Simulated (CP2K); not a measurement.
# AlIr under changes of volume

One of the cells (13.427 Å³/atom); the others are scaled copies at fixed shape and fractional positions:

```
Ir Al
1.0
     2.99455    0.00000    0.00000
     0.00000    2.99455    0.00000
     0.00000    0.00000    2.99455
Ir Al
1 1
Direct
  0.50000 0.50000 0.50000
  0.00000 0.00000 0.00000
```

The cell comes from a database or a generator and needn't be the stable form of this composition.

- Program: CP2K 2026.2
- Functional: r2SCAN
- Potentials or basis: POTENTIAL_UZH Ir GTH-SCAN-q17, Al GTH-SCAN-q3; TZVP-MOLOPT-SCAN-GTH basis
- Density cutoff: 9184 eV
- k mesh: 9 × 9 × 9
- Occupations: fermi-dirac, width 0.01 eV
- Spin: no spin polarisation

```csv
volume (Å³/atom),energy over the lowest point (meV/atom),pressure (GPa)
12.621,21.79,12.8
12.890,?,?
13.158,0.00,0.6
13.427,3.41,-4.6
13.695,15.01,-9.2
13.964,33.94,-13.3
14.232,59.44,-17.0
```

Question: What does the run at 12.890 Å³/atom give?

Answer: Energy over the lowest point 5.75 meV/atom; pressure 6.4 GPa.

Worked out: A Birch-Murnaghan fit of order 3 (a polynomial in V^(-2/3)) to the other rows has its minimum at 13.19 Å³/atom with B0 = V·E''(V) = 265 GPa and B' = 4.4. It gives 5.76 meV/atom at 12.890 Å³/atom, against the run's 5.75, and -dE/dV = 6.4 GPa, against 6.4.

Energies are extrapolated to zero smearing.

Caveats: the basis of atomic orbitals isn't converged, which shifts pressures, moduli and gaps.

Timing: 7 timed runs behind this (r2SCAN single point; inputs of 2 atoms) took 62 s to 2 min of wall time each (median 81 s), on one thread of Intel Xeon Platinum 8488C (Sapphire Rapids). Launch command: `OMP_NUM_THREADS=1 cp2k.psmp -i alir_eos.inp -o alir_eos.out`. The hosts were shared with other jobs, which can slow a run.
